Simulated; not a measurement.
Runs of the program on MoS2. The structure is trigonal, space group P-3m1 (No. 164). The conventional cell has a = 3.227 Å, b = 3.227 Å, c = 6.312 Å, α = 90.00°, β = 90.00°, γ = 120.00°. Mo (site symmetry -3m) has 6 S at 2.42 Å as nearest neighbours. S (site symmetry 3m) has 3 Mo at 2.42 Å as nearest neighbours. Measurements of this composition are mostly on another form, of space group No. 194.

```tsv
task	level	spin	cell	k mesh	cutoff (eV)	smearing	points for each segment of the path	gap on the mesh (eV)	pressure (GPa)	relaxed volume (Å³/atom)	largest force (eV/Å)
band structure	RPBE	off	as given	9 × 9 × 4	420	fermi-dirac 0.05 eV	14	none	(b)	-	(c)
relaxation of cell and atoms	BLYP+D4	off	relaxed	9 × 9 × 4	420	fermi-dirac 0.05 eV	-	-	0.0	17.39	-
band structure	PBEsol	SOC, no magnetisation	as given	7 × 7 × 3	420	fermi-dirac 0.05 eV	14	none	-3.2	-	-
relaxation of cell and atoms	BLYP	off	relaxed	9 × 9 × 4	420	fermi-dirac 0.05 eV	-	-	0.0	29.81	-
single point	PBE	off	as given	9 × 9 × 4	420	gaussian 0.012 eV	-	none	1.1	-	0.30
single point	PBE	off	as given	9 × 9 × 4	420	gaussian 0.03 eV	-	none	1.1	-	0.29
relaxation of cell and atoms	RPBE	off	relaxed	9 × 9 × 4	420	fermi-dirac 0.05 eV	-	-	0.0	24.07	-
band structure	r2SCAN	off	as given	9 × 9 × 4	500	fermi-dirac 0.05 eV	14	none	0.0	-	(a)
```

Alike in all rows: potentials or basis built-in PAW.

Problem. Estimate the missing entries.

Solution. (a) 0.08; (b) 3.6; (c) 0.36.

Caveats: the PAW data sets come from PBE, with cores solved anew for the run's functional, which leaves a small shift of forces and pressure (some runs); this functional lacks dispersion, which binds the layers, so the pressure and a relaxed spacing across them are unreliable (some runs); the plane-wave basis is chosen anew once the cell has moved, so the energies of steps on either side of that aren't comparable (some runs); the volume moved by over 15 % (some runs); this functional lacks dispersion, which binds the layers, so the pressure and a relaxed spacing across them are unreliable, and here the layers came unbound (some runs).

A k mesh can miss the band edges, and rows without SOC leave out spin-orbit coupling on Mo.

A gap of «none» marks a metal or a gap under the smearing width.

Wall times with 3 atoms in the input: PBE single point (2 runs), 2.7 to 4.2 s each; RPBE band structure, 8.4 s; r2SCAN band structure, 9.3 s; BLYP+D4 cell relaxation, 31 s; PBEsol band structure with spin-orbit coupling, 44 s; RPBE cell relaxation, 46 s; BLYP cell relaxation, 69 s. They ran on 2 threads of Intel Xeon at 2.5 GHz (Skylake/Cascade Lake). Launch command: `dft run input.yaml --threads 2 --pin off --max-ram 5632MiB --backend cpu --events-out ev --progress --plain --runs-dir out`. This isn't a like-for-like benchmark. The hosts were shared with other jobs. The program was a development build.
